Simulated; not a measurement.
Field gradients of BaZnCO3F2 from run to run

Cell of run 1: a computed structure from the Materials Project (it need not be an observed phase), atoms as given.

```cif
data_BaZnCO3F2
_symmetry_space_group_name_H-M 'P6_3/m'
_symmetry_Int_Tables_number 176
_cell_length_a 4.9202
_cell_length_b 4.9202
_cell_length_c 10.1336
_cell_angle_alpha 90.000
_cell_angle_beta 90.000
_cell_angle_gamma 120.000
loop_
_atom_site_label
_atom_site_type_symbol
_atom_site_symmetry_multiplicity
_atom_site_Wyckoff_symbol
_atom_site_fract_x
_atom_site_fract_y
_atom_site_fract_z
Ba Ba 2 b 0.0000 0.0000 0.0000
Zn Zn 2 c 0.3333 0.6667 0.2500
C C 2 d 0.6667 0.3333 0.2500
O O 6 h 0.6207 0.7238 0.7500
F F 4 f 0.6667 0.3333 0.9521
```

One atom of each set is listed.

Relaxed positions (PBE, cell held):

Ba (0.0000, 0.0000, 0.0000)
Zn (0.3333, 0.6667, 0.2500)
C (0.6667, 0.3333, 0.2500)
O (0.6198, 0.7231, 0.7500)
F (0.6667, 0.3333, 0.9517)

All runs are DFT with the program (plane waves and PAW, scalar-relativistic unless spin–orbit coupling is named, Γ-centred meshes, Fermi–Dirac smearing where given) in this cell.

Run 1: PBE, atoms as given; 420 eV, 5×5×3 k-points, smearing 0.02 eV.
Run 2: PBE, atoms relaxed; 420 eV, 5×5×3 k-points, smearing 0.02 eV.
Run 3: r2SCAN, at the relaxed atoms; 500 eV, 5×5×3 k-points, smearing 0.02 eV.

```tsv
run	Ba V_zz (η)	Zn V_zz (η)	C V_zz (η)	O V_zz (η)	F V_zz (η)
1	4.65 (0.00)	-1.85 (0.00)	2.47 (0.00)	11.55 (0.54)	4.82 (0.00)
2	?	?	?	?	?
3	4.70 (0.00)	-1.87 (0.00)	3.01 (0.00)	11.94 (0.56)	4.70 (0.00)
```

V_zz in 10²¹ V/m².

Task: Estimate the row of run 2.

Result: Ba: 4.65 (0.00); Zn: -1.94 (0.00); C: 2.48 (0.00); O: 11.48 (0.55); F: 4.81 (0.00). It lies nearest to run 1, from whose tensors on these sites it differs by 0.10 at most (largest principal value of the difference, on O). Taken one at a time, the functional (r2SCAN with its higher cutoff) moves the tensors on these sites by up to 0.53 (largest principal value of the change, on C), the positions of the atoms (as given or relaxed) by 0.10 (O).

Without spin–orbit coupling (the program notes it for Ba) the gradients can shift by some per cent, and by up to a factor of two, as the program warns. With these PAW files V_zz is typically within 2 to 3 % of all-electron values, but misses above 10 % occur on Zn. In run 3 the atoms aren't at the calculated equilibrium (largest force 0.44 eV/Å).

Run times: 3 timed runs behind this (inputs of 16 atoms) took 18 to 38 s of wall time each, on one thread of Arm Neoverse V2. Launch command: `dft run input.yaml --threads 1 --pin off --max-ram 2560MiB --backend cpu --events-out ev --progress --plain --runs-dir out`. The hosts were shared, so the times are rough. The program was a development build.
